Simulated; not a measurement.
Input and command of a calculation (plane waves; scalar-relativistic PAW potentials unless the input names others):

```yaml
crystal:
  lattice:
    - [3.29838539, -1.9097828448, -0.2351781573]
    - [3.29838539, 1.9097828448, -0.2351781573]
    - [-1.7086133048, 0.0, 6.0307093903]
  atoms:
    - { symbol: "Y", position: [0.7592063158, 0.7592063158, 0.777537465] }
    - { symbol: "Y", position: [0.2407936842, 0.2407936842, 0.222462535] }
    - { symbol: O, position: [0.1218064811, 0.1218064811, 0.8654186992] }
    - { symbol: O, position: [0.8781935189, 0.8781935189, 0.1345813008] }
    - { symbol: F, position: [0.3700664244, 0.3700664244, 0.6102093622] }
    - { symbol: F, position: [0.6299335756, 0.6299335756, 0.3897906378] }
basis:
  ecutwfc: 420
kpoints:
  mp_grid: { grid: [6, 6, 8] }
hamiltonian:
  xc: pbe
  pseudopotentials: { kind: nc }
scf:
  occupations: { method: gaussian, width: 0.05 }
  max_iter: 50
output:
  forces: true
  eigenvalues: true
  stress: true
magnetization:
  spin_polarized: true
  spin_orbit: true
```

```bash
dft run input.yaml --threads 1 --pin off --max-ram 2560MiB --backend cpu --events-out ev --progress --plain --runs-dir out
```

**Question.** What will the program do with this input?

**Answer.** The program refuses it, because of spin-orbit coupling on scalar files and without noncollinear: true (magnetization: not typed → {"spin_polarized": true, "spin_orbit": true}; hamiltonian.pseudopotentials: not typed → {"kind": "nc"}). Without those keys it is accepted.

Abridged log:
```
Error: 2 input errors — fix all and re-run
  1. inconsistent input (magnetization.spin_orbit, magnetization.noncollinear): true requires noncollinear: true — spin–orbit coupling acts on 2-spinor wavefunctions; set both flags
  2. inconsistent input (magnetization.spin_orbit, hamiltonian.pseudopotentials.kind): true requires a fully-relativistic hamiltonian.pseudopotentials.kind (nc_fr or paw_fr), or kind: all_electron without datasets and paw, which then solves Dirac's equation on LAPW. paw_fr resolves this project's PAW files (source: dft) by j as it reads them
```